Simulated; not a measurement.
## MnRh: one input, then a changed one

The cell is the one relaxed in the Materials Project (mp-417), not relaxed further here; entries there can be hypothetical. The listed cell was then made from it by scaling, straining or moving an atom.

First run: DFT, PBE, PAW with the program's default frozen-core files, scalar-relativistic.

Command: `dft run input.yaml --threads 1 --pin off --max-ram 3072MiB --backend cpu --events-out ev --progress --plain --runs-dir out` The run took 5.5 s on 1 thread of AMD EPYC 9R45 (Zen 5), on a shared host.

```yaml
crystal:
  lattice:
    - [2.9662125432, 0.0, 0.0]
    - [0.0, 2.9662125432, 0.0]
    - [0.0, 0.0, 2.9662125432]
  atoms:
    - { symbol: Mn, position: [0.0, 0.0, 0.0], spin: 4.0 }
    - { symbol: Rh, position: [0.5, 0.5, 0.5], spin: 1.0 }
magnetization:
  spin_polarized: true
kpoints:
  mp_grid: { grid: [11, 11, 11] }
scf:
  occupations: { method: fermi_dirac, width: 0.05 }
hamiltonian:
  xc: pbe
  pseudopotentials: { kind: paw }
output:
  forces: true
  stress: true
  eigenvalues: true
  efg: { contact_densities: true }
  write_density: true
  write_potential: true
  elf: true
  volumetric_format: npy
```

Result: converged; pressure 14.22 GPa; moment 4.02 μB; 12 SCF iterations.

The input is then changed:

```diff
@@ -12,8 +12,9 @@
   mp_grid: { grid: [11, 11, 11] }
 scf:
-  occupations: { method: fermi_dirac, width: 0.05 }
+  occupations: { method: tetrahedron_uncorrected }
 hamiltonian:
   xc: pbe
-  pseudopotentials: { kind: paw }
+  pseudopotentials: { kind: paw, source: dft }
+  hubbard: { sites: [{ species: Mn, l: d, u_eff: 3.0 }], double_counting: fll }
 output:
   forces: true
@@ -21,7 +22,3 @@
   eigenvalues: true
   efg: { contact_densities: true }
-  write_density: true
-  write_potential: true
-  elf: true
-  volumetric_format: npy
```

Question: What does the second run give?

Answer: It converged; pressure 26.8 GPa; moment 4.28 μB; 14 SCF iterations.
